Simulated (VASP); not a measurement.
# CuO (Tenorite) (Cc) in VASP: further runs

The runs below take CuO (Tenorite) through relaxation of cell and atoms, with r2SCAN, LDA.

Program: VASP 6.6.1. These are calculated values, not measurements. Logs are shortened: lines on timing, memory, paths and dates and some standing lists are left out, and cuts for length are marked.

### 1 Starting point

Symmetry: Cc, No. 9, monoclinic system. The conventional cell has a = 4.689 Å, b = 3.427 Å, c = 5.132 Å, α = 90.00°, β = 99.65°, γ = 90.00°. Cu (site symmetry 1) has 4 O at 1.91 to 2.02 Å as nearest neighbours. O (site symmetry 1) is surrounded by 4 Cu at 1.91 to 2.02 Å.

### 2 Relaxation of cell and atoms, r2SCAN

Contents of INCAR:

```
SYSTEM = CuO
ALGO = Normal
EDIFF = 1E-6
EDIFFG = -0.005
ENCUT = 600
IBRION = 2
ISIF = 3
ISMEAR = -1
KPAR = 2
LASPH = .True.
LCHARG = .False.
LMIXTAU = .True.
LREAL = .False.
LWAVE = .False.
METAGGA = R2SCAN
NELM = 100
NSW = 60
PREC = Accurate
SIGMA = 0.05
```

Contents of KPOINTS:

```
k-points
0
Gamma
  8 8 4
  0 0 0
```

Contents of POSCAR:

```
CuO
1.0
    2.3446500000     -1.7134000000      0.0000000000
    2.3446500000      1.7134000000      0.0000000000
   -0.8605543552      0.0000000000      5.0594363927
Cu O
2 2
Direct
    0.4968000000      0.0032000000      0.5000000000
    0.0032000000      0.4968000000      0.0000000000
    0.4056000000      0.5714000000      0.7537000000
    0.5714000000      0.4056000000      0.2537000000
```

Potentials or basis: VASP PAW PBE potentials, release 64 (Cu, O).

Command:

```console
$ cat potpaw_PBE.64/Cu/POTCAR potpaw_PBE.64/O/POTCAR > POTCAR
$ mpirun -np 2 vasp_std > vasp.out
```

OUTCAR:

```text
SYSTEM = CuO
   EDIFF = 1E-6
   EDIFFG = -0.005
   ENCUT = 600
   IBRION = 2
   ISIF = 3
   ISMEAR = -1
   LASPH = .True.
   LREAL = .False.
   METAGGA = R2SCAN
   NELM = 100
   NSW = 60
   PREC = Accurate

 ion  position               nearest neighbor table
   1  0.497  0.003  0.500-   4 1.91   3 1.93   4 1.98   3 2.02
   2  0.003  0.497  0.000-   3 1.91   4 1.93   3 1.98   4 2.02
   3  0.406  0.571  0.754-   2 1.91   1 1.93   2 1.98   1 2.02
   4  0.571  0.406  0.254-   1 1.91   2 1.93   1 1.98   2 2.02

  LATTYP: Found a base centered monoclinic cell.
 ALAT       =     4.6893000000
 B/A-ratio  =     0.7307700510
 C/A-ratio  =     1.0944277397
 COS(beta)  =    -0.1676807457

  Lattice vectors:

 A1 = (   2.3446500000,  -1.7134000000,   0.0000000000)
 A2 = (   2.3446500000,   1.7134000000,   0.0000000000)
 A3 = (  -0.8605543552,   0.0000000000,   5.0594363927)

Analysis of symmetry for initial positions (statically):
=====================================================================
 Subroutine PRICEL returns:
 Original cell was already a primitive cell.

 Routine SETGRP: Setting up the symmetry group for a
 base centered monoclinic supercell.

 Subroutine GETGRP returns: Found  2 space group operations
 (whereof  1 operations were pure point group operations)
 out of a pool of  4 trial point group operations.

The static configuration has the point symmetry C_1 .
 The point group associated with its full space group is C_1h.

Analysis of symmetry for dynamics (positions and initial velocities):
=====================================================================
 Subroutine PRICEL returns:
 Original cell was already a primitive cell.

 Routine SETGRP: Setting up the symmetry group for a
 base centered monoclinic supercell.

 Subroutine GETGRP returns: Found  2 space group operations
 (whereof  1 operations were pure point group operations)
 out of a pool of  4 trial point group operations.

The dynamic configuration has the point symmetry C_1 .
 The point group associated with its full space group is C_1h.

 Subroutine INISYM returns: Found  2 space group operations
 (whereof  1 operations are pure point group operations),
 and found     1 'primitive' translations

----------------------------------------------------------------------------------------

                                     Primitive cell

  volume of cell :      40.6508

  direct lattice vectors                    reciprocal lattice vectors
     2.344650000 -1.713400000  0.000000000     0.213251445 -0.291817439  0.036271720
     2.344650000  1.713400000  0.000000000     0.213251445  0.291817439  0.036271720
    -0.860554355  0.000000000  5.059436393     0.000000000  0.000000000  0.197650474

  length of vectors
     2.903984019  2.903984019  5.132100000     0.363248171  0.363248171  0.197650474

  position of ions in fractional coordinates (direct lattice)
     0.496800000  0.003200000  0.500000000
     0.003200000  0.496800000  0.000000000
     0.405600000  0.571400000  0.753700000
     0.571400000  0.405600000  0.253700000

  ion indices of the primitive-cell ions
   primitive index   ion index
                 1           1
                 2           2
                 3           3
                 4           4

----------------------------------------------------------------------------------------

 KPOINTS: k-points

Automatic generation of k-mesh.
 Grid dimensions read from file:
 generate k-points for:    8    8    4

 Generating k-lattice:

  Cartesian coordinates                     Fractional coordinates (reciprocal lattice)
     0.026656431 -0.036477180  0.004533965     0.125000000  0.000000000 -0.000000000
     0.026656431  0.036477180  0.004533965     0.000000000  0.125000000 -0.000000000
     0.000000000  0.000000000  0.049412618     0.000000000  0.000000000  0.250000000

  Length of vectors
     0.045406021  0.045406021  0.049412618

  Shift w.r.t. Gamma in fractional coordinates (k-lattice)
     0.000000000  0.000000000  0.000000000

 Subroutine IBZKPT returns following result:
 ===========================================

 Found     78 irreducible k-points:

 Following reciprocal coordinates:
            Coordinates               Weight
  0.000000  0.000000  0.000000      1.000000
  0.125000  0.000000 -0.000000      4.000000
  0.250000  0.000000 -0.000000      4.000000
  0.375000  0.000000  0.000000      4.000000
  0.500000  0.000000 -0.000000      2.000000
  0.125000  0.125000 -0.000000      2.000000
[... 16 lines left out ...]
  0.125000  0.000000  0.250000      4.000000
  0.250000  0.000000  0.250000      4.000000
 [... further k-points ...]
   k-points           NKPTS =     78   k-points in BZ     NKDIM =     78   number of bands    NBANDS=     21
   number of dos      NEDOS =    301   number of ions     NIONS =      4
   total plane-waves  NPLWV =  24192
   dimension x,y,z NGX =    24 NGY =   24 NGZ =   42
   dimension x,y,z NGXF=    48 NGYF=   48 NGZF=   84
   ions per type =               2   2
   NGX,Y,Z   is equivalent  to a cutoff of  13.74, 13.74, 13.61 a.u.
   NGXF,Y,Z  is equivalent  to a cutoff of  27.48, 27.48, 27.21 a.u.
 SYSTEM =  CuO
   PREC   = accura    normal or accurate (medium, high low for compatibility)
   ISTART =      0    job   : 0-new  1-cont  2-samecut
   ICHARG =      2    charge: 1-file 2-atom 10-const
   ISPIN  =      1    spin polarized calculation?
   LNONCOLLINEAR =      F non collinear calculations
   LSORBIT =      F    spin-orbit coupling
   LASPH  =      T    aspherical Exc in radial PAW
   ENCUT  =  600.0 eV  44.10 Ry    6.64 a.u.   5.80  5.80 10.25*2*pi/ulx,y,z
   NELM   =    100;   NELMIN=  2; NELMDL= -5     # of ELM steps
   EDIFF  = 0.1E-05   stopping-criterion for ELM
   LREAL  =      F    real-space projection
   EDIFFG = -.5E-02   stopping-criterion for IOM
   NSW    =     60    number of steps for IOM
   IBRION =      2    ionic relax: 0-MD 1-quasi-New 2-CG
   NFREE  =      1    steps in history (QN), initial steepest desc. (CG)
   ISIF   =      3    stress and relaxation
   ISYM   =      2    0-nonsym 1-usesym 2-fastsym
   POTIM  = 0.5000    time-step for ionic-motion
   TEBEG  =    0.0;   TEEND  =   0.0 temperature during run
   PSTRESS=    0.0 pullay stress
   NELECT =      34.0000    total number of electrons
   NUPDOWN=      -1.0000    fix difference up-down
   EMIN   =  10.00;   EMAX   =-10.00  energy-range for DOS
   EFERMI =   0.00;   METHOD = LEGACY
   ISMEAR =    -1;   SIGMA  =   0.05  broadening in eV -4-tet -1-fermi 0-gaus
   EFERMI_NEDOS =   21; number of points for ismear=-14 and -15
   IALGO  =     38    algorithm
   IMIX   =      4    mixing-type and parameters
     AMIX     =   0.40;   BMIX     =  1.00
     AMIX_MAG =   1.60;   BMIX_MAG =  1.00
  volume/ion in A,a.u.               =      10.16        68.58
  Fermi-wavevector in a.u.,A,eV,Ry     =   1.542451  2.914811 32.370388  2.379156
  Thomas-Fermi vector in A             =   2.648254
   LORBIT       =      0    0 simple, 1 ext, 2 COOP (PROOUT), +10 PAW based schemes
   METAGGA = R2SCAN    functional components
   LHFCALC =     F    Hartree Fock is set to
   AEXX    =    0.0000 exact exchange contribution
   IVDW    =     0    specifies the selected vdW correction
   LEPSILON=     F    determine dielectric tensor
   LRPA    =     F    only Hartree local field effects (RPA)
 conjugate gradient relaxation of ions
 non-spin polarized calculation
  energy-cutoff  :      600.00
  volume of cell :       40.65
 maximum number of plane-waves:      1370
   NGX = 11   NGY = 11   NGZ = 21

--------------------------------------- Ionic step        1  -------------------------------------------

 number of electron      33.9999993 magnetization

 Free energy of the ion-electron system (eV)
  ---------------------------------------------------
  ext. energy  EPLUGINS =         0.00000000
  ---------------------------------------------------
  free energy    TOTEN  =       -36.34134242 eV

  energy without entropy =      -36.32417960  energy(sigma->0) =      -36.33276101

------------------------ aborting loop because EDIFF is reached ----------------------------------------

  FORCE on cell =-STRESS in cart. coord.  units (eV):
  Direction    XX          YY          ZZ          XY          YZ          ZX
  --------------------------------------------------------------------------------------
  -------------------------------------------------------------------------------------
  Total       -0.1907554      0.1566871     -0.3761550      0.0000000      0.0000000     -0.3071299
  in kB       -7.5182804      6.1755401    -14.8254729      0.0000000      0.0000000    -12.1049703
  external PRESSURE =      -5.3894044 kB  Pullay stress =       0.0000000 kB
[... 95 lines left out ...]
  FREE ENERGIE OF THE ION-ELECTRON SYSTEM (eV)
  ---------------------------------------------------
  free  energy   TOTEN  =       -36.3937359842 eV

  energy  without entropy=      -36.3766291867  energy(sigma->0) =      -36.38518259

[... ionic steps 4 to 40 ...]

--------------------------------------- Ionic step       41  -------------------------------------------

 number of electron      34.0000008 magnetization

------------------------ aborting loop because EDIFF is reached ----------------------------------------

  FORCE on cell =-STRESS in cart. coord.  units (eV):
  Direction    XX          YY          ZZ          XY          YZ          ZX
  --------------------------------------------------------------------------------------
  -------------------------------------------------------------------------------------
  Total       -0.0109957     -0.0173221     -0.0178928      0.0000000      0.0000000     -0.0116435
  in kB       -0.4096406     -0.6453283     -0.6665908      0.0000000      0.0000000     -0.4337733
  external PRESSURE =      -0.5738533 kB  Pullay stress =       0.0000000 kB
[... 61 lines left out ...]
  energy  without entropy=      -36.4778575185  energy(sigma->0) =      -36.48450578

--------------------------------------- Ionic step       43  -------------------------------------------

 number of electron      34.0000007 magnetization

 Free energy of the ion-electron system (eV)
  ---------------------------------------------------
  ext. energy  EPLUGINS =         0.00000000
  ---------------------------------------------------
  free energy    TOTEN  =       -36.49115895 eV

  energy without entropy =      -36.47786303  energy(sigma->0) =      -36.48451099

 E-fermi :   5.0917     XC(G=0): -12.1842

 val. band max:        5.0894661197   @ k =  -0.2500   0.1250   0.5000
 cond. band min:       5.1173126604   @ k =   0.2500   0.1250   0.5000
 fundamental gap:      0.0278465407
 Fermi energy:         5.0916574365

 k-point     1 :       0.0000    0.0000    0.0000
  band No.  band energies     occupation
      1     -16.1138      2.00000
      2     -14.8162      2.00000
      3      -3.5365      2.00000
      4      -0.7742      2.00000
      5      -0.6606      2.00000
      6       1.0633      2.00000
[... 550 lines left out ...]
      5      -0.8677      2.00000
      6      -0.6263      2.00000
[... 13 lines left out ...]
     20      10.8179      0.00000
     21      14.7247      0.00000

 [... further k-points ...]

------------------------ aborting loop because EDIFF is reached ----------------------------------------

  FORCE on cell =-STRESS in cart. coord.  units (eV):
  Direction    XX          YY          ZZ          XY          YZ          ZX
  --------------------------------------------------------------------------------------
  -------------------------------------------------------------------------------------
  Total        0.0090187      0.0056959     -0.0046720      0.0000000      0.0000000     -0.0014198
  in kB        0.3358575      0.2121172     -0.1739845      0.0000000      0.0000000     -0.0528746
  external PRESSURE =       0.1246634 kB  Pullay stress =       0.0000000 kB
[... 19 lines left out ...]
  FREE ENERGIE OF THE ION-ELECTRON SYSTEM (eV)
  ---------------------------------------------------
  free  energy   TOTEN  =       -36.4911589535 eV

  energy  without entropy=      -36.4778630254  energy(sigma->0) =      -36.48451099

 reached required accuracy - stopping structural energy minimisation
```

Wall time 28 min (2 MPI ranks of Intel Xeon 6975P-C (Granite Rapids), shared host); peak memory 0.22 GiB.

Results:

- Free energy: -36.4912 eV
- Relaxed volume: 10.76 Å³/atom
- Relaxed cell: a = 2.894 Å, b = 2.894 Å, c = 5.144 Å, α = 90.17°, β = 90.17°, γ = 86.83°
- Space group after relaxing (to 0.05 Å): Cccm (No. 66)
- Energy gained by relaxing: 37.5 meV/atom
- Ionic steps: 43
- Pressure after relaxing: 0.0 GPa
- Largest force after relaxing: 0.004 eV/Å
- Band gap on the k mesh: none (metal or under the smearing width)

Forces on the atoms (eV/Å):
```
Cu   0.000  0.001  0.000
Cu   0.000 -0.001  0.000
O    0.000 -0.004  0.000
O    0.000  0.004  0.000
```

The path:
```csv
step,energy change (eV),largest force (eV/Å),pressure (GPa),volume (Å³)
1,0.0000,0.7633,-0.54,40.65
3,-0.0524,0.1627,0.07,40.46
5,-0.0671,0.0472,2.03,40.52
7,-0.0703,0.0857,3.48,40.56
9,-0.0756,0.0902,2.94,40.78
11,-0.0920,0.1209,0.89,41.77
13,-0.0959,0.1550,-0.54,42.48
15,-0.1175,0.0845,-1.51,42.92
17,-0.1344,0.2445,-1.59,43.27
19,-0.1438,0.1493,0.32,42.88
21,-0.1459,0.1098,0.02,42.94
23,-0.1471,0.0141,-0.07,42.97
25,-0.1477,0.0361,0.49,42.90
27,-0.1480,0.0394,0.23,42.96
29,-0.1483,0.0495,-0.26,43.08
31,-0.1490,0.0404,-0.10,43.06
33,-0.1493,0.0608,-0.01,43.04
35,-0.1498,0.0104,-0.08,43.01
37,-0.1498,0.0088,0.22,42.97
39,-0.1498,0.0068,-0.01,42.99
41,-0.1498,0.0073,-0.06,43.01
43,-0.1498,0.0037,0.01,43.02
```

Final structure:
```
Cu O
1.0
     2.09629   -1.98914    0.16058
     2.09629    1.98914    0.16058
    -0.41434    0.00000    5.12712
Cu O
2 2
Direct
  0.49404 0.99420 0.50187
  0.99420 0.49404 0.00187
  0.49307 0.49570 0.75183
  0.49570 0.49307 0.25183
```

Caveat: the PAW data sets were made with another functional, which shifts forces and pressure a little; the run has no spin polarisation; semilocal functionals often make such compounds metallic where correlation or magnetic order opens a gap, which also shifts bond lengths. Zero-point motion and thermal expansion aren't in these numbers.

### 3 Relaxation of cell and atoms, LDA

Contents of INCAR:

```
ALGO     = Fast           # electronic algorithm
EDIFF    = 1E-6           # SCF threshold, eV
EDIFFG   = -0.02          # ionic threshold
ENCUT    = 600            # plane-wave cutoff, eV
GGA      = CA             # functional
IBRION   = 2              # ionic algorithm
ISIF     = 3              # what is computed and relaxed
ISMEAR   = -1             # smearing method
KPAR     = 2            
LASPH    = T              # aspherical terms in the spheres
LCHARG   = F              # write CHGCAR
LREAL    = F              # projectors in reciprocal space
LWAVE    = F              # write WAVECAR
NELM     = 100            # most SCF steps
NSW      = 40             # ionic steps
PREC     = Accurate       # precision mode
SIGMA    = 0.05           # smearing width, eV
```

Contents of KPOINTS:

```
k-points
0
Gamma
  8 8 4
```

POSCAR is that of step 2.

Potentials or basis: VASP PAW LDA potentials, release 64 (Cu, O).

Command:

```console
$ cat potpaw_LDA.64/Cu/POTCAR potpaw_LDA.64/O/POTCAR > POTCAR
$ mpirun -np 2 vasp_std > vasp.out
```

Wall time 7.3 min (2 MPI ranks of AMD EPYC 9R45 (Zen 5), shared host); peak memory 0.18 GiB.

Results (log left out):

```yaml
Free_energy: -23.3455 eV
Relaxed_volume: 10.30 Å³/atom
Relaxed_cell: a = 2.854 Å, b = 2.854 Å, c = 5.058 Å, α = 90.08°, β = 90.08°, γ = 87.94°
Space_group_after_relaxing_to_0.05_Å: Cccm (No. 66)
Energy_gained_by_relaxing: 58.3 meV/atom
Ionic_steps: 34
Pressure_after_relaxing: 0.1 GPa
Largest_force_after_relaxing: 0.019 eV/Å
Band_gap_on_the_k_mesh: none (metal or under the smearing width)
```

Forces in eV/Å, atoms in the order of the input:
```
Cu   0.002  0.001  0.011
Cu   0.002 -0.001  0.011
O   -0.002 -0.015 -0.011
O   -0.002  0.015 -0.011
```

Stress tensor (GPa, compression positive):
```
 0.07  0.00 -0.12
 0.00  0.07  0.00
-0.12  0.00  0.15
```

The path:
```csv
step,energy change (eV),largest force (eV/Å),pressure (GPa),volume (Å³)
1,0.0000,0.7906,-8.92,40.65
2,-0.0830,0.0400,8.71,37.41
3,-0.1099,0.2992,2.13,38.42
4,-0.1215,0.1895,0.35,38.84
5,-0.1215,0.1848,-0.02,38.83
6,-0.1281,0.1534,0.13,38.96
7,-0.1440,0.0620,0.00,39.34
8,-0.1553,0.2495,0.36,40.06
9,-0.1586,0.2388,0.25,40.14
10,-0.1675,0.2144,-0.09,40.38
11,-0.1820,0.1918,-0.92,40.84
12,-0.1956,0.2572,-2.46,41.68
13,-0.2127,0.1652,-1.06,41.43
14,-0.2231,0.0803,0.77,41.08
15,-0.2234,0.0833,1.31,40.99
16,-0.2278,0.0698,-0.09,41.23
17,-0.2283,0.0899,-0.40,41.30
18,-0.2283,0.0966,-0.66,41.33
19,-0.2298,0.0786,-0.25,41.22
20,-0.2305,0.0751,0.11,41.11
21,-0.2310,0.0396,0.05,41.12
22,-0.2311,0.0326,0.00,41.13
23,-0.2315,0.0132,0.03,41.13
24,-0.2319,0.0311,0.10,41.15
25,-0.2322,0.0217,0.14,41.17
26,-0.2328,0.0143,-0.31,41.24
27,-0.2328,0.0258,-0.17,41.26
28,-0.2328,0.0427,-0.42,41.31
29,-0.2328,0.0320,-0.27,41.28
30,-0.2331,0.0269,-0.10,41.23
31,-0.2332,0.0318,0.01,41.19
32,-0.2331,0.0349,0.45,41.12
33,-0.2332,0.0295,0.17,41.17
34,-0.2334,0.0188,0.10,41.18
```

Final structure:
```
CELL_PARAMETERS angstrom
2.04831 -1.98160 0.15612
2.04831 1.98160 0.15612
-0.39413 0.00000 5.04306
ATOMIC_POSITIONS crystal
Cu 0.49424 0.99420 0.50178
Cu 0.99420 0.49424 0.00178
O 0.49330 0.49526 0.75192
O 0.49526 0.49330 0.25192
```

Levels at points of the mesh, in eV from the Fermi level:
| k point | band 15 | band 16 | band 17 | band 18 | band 19 | band 20 |
| --- | --- | --- | --- | --- | --- | --- |
| (0.00, 0.00, 0.00) | -2.53 | -2.12 | 0.65 | 0.74 | 1.62 | 6.13 |
| (0.50, 0.00, 0.00) | -1.74 | -1.65 | 0.22 | 0.45 | 3.38 | 6.07 |
| (0.50, 0.50, 0.00) | -1.70 | -1.31 | -1.28 | 1.20 | 1.78 | 7.10 |
| (0.00, 0.00, 0.50) | -1.70 | -1.70 | 0.05 | 0.05 | 3.66 | 3.66 |
| (0.50, 0.00, 0.50) | -2.22 | -2.00 | -0.13 | 0.70 | 4.14 | 6.06 |
| (0.50, 0.50, 0.50) | -1.55 | -1.55 | -0.52 | -0.52 | 3.77 | 3.77 |

Caveat: the run has no spin polarisation; semilocal functionals often make such compounds metallic where correlation or magnetic order opens a gap, which also shifts bond lengths.
